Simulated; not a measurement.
# LiMnO2: equation of state with PBE

Crystal: LiMnO2.

```
Mn O Li
1.0
     2.72037   -1.40494    0.00000
     2.72037    1.40494    0.00000
    -2.36769    0.00000    4.80626
Mn O Li
1 2 1
Direct
  0.00000 0.00000 0.00000
  0.27363 0.27363 0.76623
  0.72637 0.72637 0.23377
  0.50000 0.50000 0.50000
```

The cell comes from a database or a generator and needn't be the stable form of this composition.

```yaml
Program: an electronic-structure code
Task: equation of state
Functional: PBE
Potentials_or_basis: built-in PAW
Cutoff: 420 eV
Density_cutoff: 1680 eV
k_mesh: 11 × 11 × 6
Occupations: fermi-dirac, width 0.05 eV
Spin: collinear spin, ferromagnetic start
Starting_moments: "[4.0, 0.0, 0.0, 0.0] μB"
```

- Equilibrium volume: 9.43 Å³/atom
- Bulk modulus at fixed shape and positions: 159 GPa
- Pressure derivative of the bulk modulus: 4.3

Energy against volume, from the lowest point:
```csv
volume (Å³/atom),energy (meV/atom)
8.634,38.51
8.817,21.82
9.001,10.16
9.185,3.03
9.368,0.00
9.552,0.63
9.736,4.59
```

All runs of the series together: 72 s on 2 threads of AMD EPYC 7B13 (Zen 3), with other jobs on the host.

Caveat: the cell was scaled at fixed shape and fractional positions, which overstates the stiffness of a crystal with free parameters, most of all of layers and chains.
